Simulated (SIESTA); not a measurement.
Crystal: SrLaAlO4.

```
CELL_PARAMETERS angstrom
-1.90086 1.90086 6.28627
1.90086 -1.90086 6.28627
1.90086 1.90086 -6.28627
ATOMIC_POSITIONS crystal
La 0.35809 0.35809 0.00000
Sr 0.64218 0.64218 0.00000
Al 0.00438 0.00438 0.00000
O 0.49584 0.99584 0.50000
O 0.99584 0.49584 0.50000
O 0.16428 0.16428 0.00000
O 0.83940 0.83940 0.00000
```

The cell comes from a database or a generator and needn't be the stable form of this composition.

```yaml
Program: SIESTA 5.4.2
Task: single point
Functional: PBEsol
Potentials_or_basis: PseudoDojo 0.4 standard (PBEsol files)
Basis: DZP (energy shift 0.003 Ry; two zetas on semicore shells; d shell added on Sr)
Grid_cutoff: 800 Ry
Energy_shift: 0.003 Ry
k_mesh: 10 × 10 × 10
Occupations: fermi-dirac, width 0.05 eV
Spin: no spin polarisation
```

On this cell: pressure -2.6 GPa; largest force 0.398 eV/Å; band gap on the k mesh 3.02 eV, indirect (least direct gap 3.24 eV).

The same run follows on a disturbed copy (atoms moved at random, drawn with an rms of 0.05 Å):

```
CELL_PARAMETERS angstrom
-1.90086 1.90086 6.28627
1.90086 -1.90086 6.28627
1.90086 1.90086 -6.28627
ATOMIC_POSITIONS crystal
La 0.35035 0.36704 0.00028
Sr 0.65191 0.63650 0.00326
Al 0.99106 0.00204 0.98399
O 0.49354 0.99909 0.49305
O 0.99064 0.48851 0.48760
O 0.16929 0.16321 0.99747
O 0.84191 0.84914 0.00838
```

Question: What changes?

Answer: The energy moves by +8.7 meV/atom; pressure -2.5 GPa; largest force 0.692 eV/Å; band gap on the k mesh 2.96 eV, indirect (least direct gap 3.20 eV).

Forces in eV/Å, atoms in the order of the input:
```
La  -0.297  0.075  0.284
Sr   0.115 -0.336  0.089
Al  -0.054  0.648  0.238
O   -0.091 -0.077 -0.160
O    0.528 -0.077  0.199
O    0.037 -0.129 -0.648
O   -0.238 -0.105 -0.003
```

Stress tensor (GPa, compression positive):
```
-2.84 -0.01  0.93
-0.01 -2.83 -0.33
 0.93 -0.33 -1.73
```

Caveats: spin-orbit coupling is left out, which moves the levels of the heavy elements; the basis of atomic orbitals isn't converged, which shifts pressures, moduli and gaps.

A k mesh can miss the band edges.

Of two timed runs behind this (PBEsol single point; inputs of 7 atoms), the shorter took 4.9 min of wall time and the longer 5 min, on one thread of Intel Xeon 6975P-C (Granite Rapids). Launch command: `siesta SrLaAlO4.fdf > SrLaAlO4.out 2>&1`. The hosts were shared with other jobs, which can slow a run.
